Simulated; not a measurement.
## GaHCl₂ — field gradients at the nuclei

The cell is a Materials Project structure (computed, not necessarily an observed phase), atoms as given.

Space group C2/c (No. 15); a = 6.3512, b = 12.0119, c = 10.0317 Å, β = 91.92°.

| site | Wyckoff | site symmetry | x | y | z |
| --- | --- | --- | --- | --- | --- |
| Ga | 8f | 1 | 0.1949 | 0.1321 | 0.5770 |
| H | 8f | 1 | 0.3656 | 0.0563 | 0.6353 |
| Cl9 | 8f | 1 | 0.8572 | 0.1112 | 0.5847 |
| Cl13 | 8f | 1 | 0.2557 | 0.1825 | 0.3577 |

One atom of each set is listed; the run and its k-mesh use a cell of 16 atoms with edges of 6.79, 6.79, 10.03 Å.

All values are calculated (DFT, PBE, plane waves and PAW, scalar-relativistic, 420 eV cutoff, Γ-centred 5×5×3 k-points, Fermi–Dirac smearing 0.02 eV), not measured.

V_zz is the principal component of the electric field gradient with the largest magnitude, η = (V_xx − V_yy)/V_zz and C_Q = eQV_zz/h.

⁶⁹Ga: I = 3/2, Q = 171.0 mb; ²H: I = 1, Q = 2.858 mb; ³⁵Cl: I = 3/2, Q = -81.12 mb. Q values from Pyykkö, Mol. Phys. 116, 1328 (2018).

Question: What field gradients does the calculation give at each kind of site?

Answer: 

```json
{"site": "Ga", "atoms": "4", "first shell": "1 H at 1.52 Å, 3 Cl at 2.16–2.34 Å", "V_xx, V_yy, V_zz (10²¹ V/m²)": "5.18, 13.45, -18.63", "η": "0.44", "C_Q (MHz)": "-77.0"}
{"site": "H", "atoms": "4", "first shell": "1 Ga at 1.52 Å", "V_xx, V_yy, V_zz (10²¹ V/m²)": "-0.61, -0.62, 1.24", "η": "0.01", "C_Q (MHz)": "0.085"}
{"site": "Cl9", "atoms": "4", "first shell": "1 Ga at 2.16 Å", "V_xx, V_yy, V_zz (10²¹ V/m²)": "-7.77, -10.72, 18.49", "η": "0.16", "C_Q (MHz)": "-36.3"}
{"site": "Cl13", "atoms": "4", "first shell": "2 Ga at 2.33–2.34 Å, angle 90°", "V_xx, V_yy, V_zz (10²¹ V/m²)": "4.66, 9.87, -14.53", "η": "0.36", "C_Q (MHz)": "28.5"}
```

At H and Cl9 V_zz points along its bond to Ga (within 2°) in each case. At Ga V_zz points along its shortest bond, to H (within 11°). At Cl13 V_zz stands upright on the plane of its two bonds (within 1°).

Hardware: 1 thread of Arm Neoverse V1 (aarch64; 8 cores open to the job, memory cap 2.5 GiB, no GPU), a shared host with a load of 0.5 a core. Wall time 55 s, CPU time 55 s, peak memory 0.85 GiB.
